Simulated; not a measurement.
The system is TiSeS.

```
Se Ti S
1.0
     3.48827    0.00000    0.00000
    -1.74413    3.02093    0.00000
     0.00000    0.00000    6.18189
Se Ti S
1 1 1
Cartesian
  1.7441 1.0070 1.5035
  0.0000 2.0140 6.0952
  0.0000 0.0000 4.7651
```

The cell comes from a database or a generator and needn't be the stable form of this composition.

| Item | Value |
| --- | --- |
| Program | unnamed code |
| Task | relaxation of cell and atoms |
| Functional | PBEsol |
| Dispersion | D3(BJ) |
| Potentials or basis | built-in PAW |
| Cutoff | 420 eV (not typed: the program's choice for these potentials) |
| k mesh | 9 × 9 × 5 |
| Occupations | fermi-dirac, width 0.05 eV |
| Spin | no spin polarisation |

At the start: volume 21.71 Å³/atom.

Problem. How do energy, volume and symmetry change on relaxing?

Solution. It ends after 8 steps and the volume is 17.97 Å³/atom (-17.3 %); space group P3m1 (No. 156, to 0.05 Å).

The path:
| step | energy change (eV) | largest force (eV/Å) | volume (Å³) |
| --- | --- | --- | --- |
| 1 | 0.0000 | 0.1563 | 65.14 |
| 2 | -0.1710 | 0.1740 | 56.30 |
| 3 | -0.2124 | 0.0444 | 53.46 |
| 4 | -0.2177 | 0.0426 | 53.53 |
| 5 | -0.2187 | 0.0731 | 54.23 |
| 6 | -0.2187 | 0.1000 | 53.96 |
| 7 | -0.2193 | 0.0027 | 53.90 |
| 8 | -0.2183 | 0.0025 | 53.90 |

Final structure:
```
Se Ti S
1.0
     3.35352    0.00000    0.00000
    -1.67676    2.90424    0.00000
     0.00000    0.00000    5.53412
Se Ti S
1 1 1
Direct
  0.66667 0.33333 0.27709
  0.33333 0.66667 0.98607
  0.00000 0.00000 0.73684
```

Caveat: the volume moved by over 15 %; the plane-wave basis is chosen anew once the cell has moved, so the energies of steps on either side of that aren't comparable; the PAW data sets come from PBE, with cores solved anew for the run's functional, which leaves a small shift of forces and pressure.

The PBEsol+D3(BJ) cell relaxation behind this (3 atoms in its input) needed 31 s of wall time on 2 threads of Arm Neoverse V2, with a peak memory of 0.43 GiB. Command: `dft run input.yaml --threads 2 --pin off --max-ram 5632MiB --backend cpu --events-out ev --progress --plain --runs-dir out`. The host was shared, and the program was a development build.
